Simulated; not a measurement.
Si2Ni:

```
Ni Si
1.0
     0.00000    2.70300    2.70300
     2.70300    0.00000    2.70300
     2.70300    2.70300    0.00000
Ni Si
1 2
Direct
  0.00000 0.00000 0.00000
  0.75000 0.75000 0.75000
  0.25000 0.25000 0.25000
```

Base run:

```yaml
Program: an electronic-structure code
Functional: PBE
Potentials_or_basis: all-electron LAPW, scalar-relativistic
Cutoff: 269 eV (chosen from the basis error)
Basis_error_allowed: 0.002 eV/atom
k_mesh: 9 × 9 × 9
Occupations: fermi-dirac, width 0.05 eV
Spin: collinear spin, ferromagnetic start
Starting_moments: "[1.0, 0.0, 0.0] μB"
```

Its results: pressure 3.8 GPa; net moment 0.00 μB per cell.

Q: The run is repeated on the same cell with these changes: functional from PBE to r2SCAN. What comes out?

A: Pressure -1.5 GPa; net moment 0.00 μB per cell.

Caveats: the starting moments weren't kept.

Wall time of the runs with 3 atoms in the input: PBE band structure, 10 s; r2SCAN band structure, 17 s. They ran on 4 threads of Arm Neoverse V2. Each time covers all that its run computed. The hosts were shared with other jobs. The program was a development build.
